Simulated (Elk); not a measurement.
**CdAg: a single-point run**

Aim: a sound single-point run of CdAg.

Computed with Elk 11.2.3 (patched build) (DFT, LDA (Perdew-Wang), all-electron APW+lo, Dirac cores, scalar-relativistic bands; ground state, unless a step's input says otherwise).

3 further runs of the same task are left out: 3 set aside as unsound or not needed.

## Step 1: The starting structure

The structure is cubic, space group Pm-3m (No. 221). Conventional cell: a = 3.330 Å, b = 3.330 Å, c = 3.330 Å, α = 90.00°, β = 90.00°, γ = 90.00°. Cd (site symmetry m-3m) is surrounded by 8 Ag at 2.88 Å. Around Ag (site symmetry m-3m) lie 8 Cd at 2.88 Å.

Structure file:

```cif
data_structure
_symmetry_space_group_name_H-M 'P 1'
_symmetry_Int_Tables_number 1
_cell_length_a 3.3300
_cell_length_b 3.3300
_cell_length_c 3.3300
_cell_angle_alpha 90.000
_cell_angle_beta 90.000
_cell_angle_gamma 90.000
_cell_volume 36.93
loop_
_atom_site_label
_atom_site_type_symbol
_atom_site_fract_x
_atom_site_fract_y
_atom_site_fract_z
_atom_site_occupancy
Cd1 Cd 0.50000 0.50000 0.50000 1
Ag1 Ag 0.00000 0.00000 0.00000 1
```

## Step 2: Running it

The input, elk.in:

```
tasks
  0

xctype
  3

rgkmax
  7.5

gmaxvr
  14.0

lmaxapw
  9

lmaxo
  7

lmaxi
  2

nrmtscf
  1.5

lradstp
  4

nempty
  5

epspot
  1e-06

epsengy
  0.0001

maxscl
  80

swidth
  0.001

ecutwfc
  40.0

sppath
  './'

avec
  6.29278799500 0.00000000000 0.00000000000
  0.00000000000 6.29278799500 0.00000000000
  0.00000000000 0.00000000000 6.29278799500

atoms
  2
  'Cd.in'
  1
  0.500000000000 0.500000000000 0.500000000000   0.000 0.000 0.000
  'Ag.in'
  1
  0.000000000000 0.000000000000 0.000000000000   0.000 0.000 0.000

ngridk
  8 8 8
```

Started as:

```sh
> OMP_NUM_THREADS=1 elk
```

**Question.** How will this run end, and is anything wrong with its input?

The run ended at the input check. Its message: «Error(readinput): invalid block name : ecutwfc  »

The key belongs to a different code's input format, or to another block.

In general: use the program's own key for it.
